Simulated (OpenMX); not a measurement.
# VO2 under changes of volume

One of the cells (12.583 Å³/atom); the others are scaled copies at fixed shape and fractional positions:

```
V O
1.0
     2.52871   -1.54375    0.00000
     2.52871    1.54375    0.00000
    -1.56319    0.00000    4.83504
V O
1 2
Direct
  0.00000 0.00000 0.00000
  0.26167 0.26167 0.79892
  0.73833 0.73833 0.20108
```

The cell comes from a database or a generator and needn't be the stable form of this composition.

```yaml
Program: OpenMX 3.8.5
Functional: PBE
Potentials_or_basis: OpenMX 2013 PBE set, V6.0-s3p2d2, O6.0-s2p2d1, fixed grid of 32 × 32 × 56 points
k_mesh: 11 × 11 × 7
Occupations: fermi-dirac, width 0.05 eV
Spin: collinear spin, ferromagnetic start
Starting_moments: "[2.0, 0.0, 0.0] μB"
```

| volume (Å³/atom) | energy over the lowest point (meV/atom) | largest force (eV/Å) |
| --- | --- | --- |
| 11.596 | 4.64 | 1.000 |
| 11.843 | 0.00 | 0.680 |
| 12.090 | 1.52 | 0.418 |
| 12.583 | ? | ? |
| 12.830 | 36.89 | 0.589 |
| 13.077 | 57.18 | 0.794 |

Problem. What does the run at 12.583 Å³/atom give?

Solution. Energy over the lowest point 20.54 meV/atom; largest force 0.396 eV/Å.

Worked out: A Birch-Murnaghan fit of order 3 (a polynomial in V^(-2/3)) to the other rows has its minimum at 11.90 Å³/atom with B0 = V·E''(V) = 188 GPa and B' = 4.5 at fixed shape and positions, which overstates the stiffness. It gives 20.52 meV/atom at 12.583 Å³/atom, against the run's 20.54.

Energies are extrapolated to zero smearing.

Caveats: the basis of atomic orbitals isn't converged, which shifts pressures, moduli and gaps; forces of over 1 eV/Å show positions far from the minimum, so gaps and moduli don't describe the material at rest (some runs).

Cost: 6 timed runs behind this (PBE single point; inputs of 3 atoms) took 3.8 to 4.1 min of wall time each (median 3.9 min), on one thread of Arm Neoverse V1. Launch command: `openmx VO2.dat -nt 1 > VO2.std`. The hosts were shared, so the times are rough.
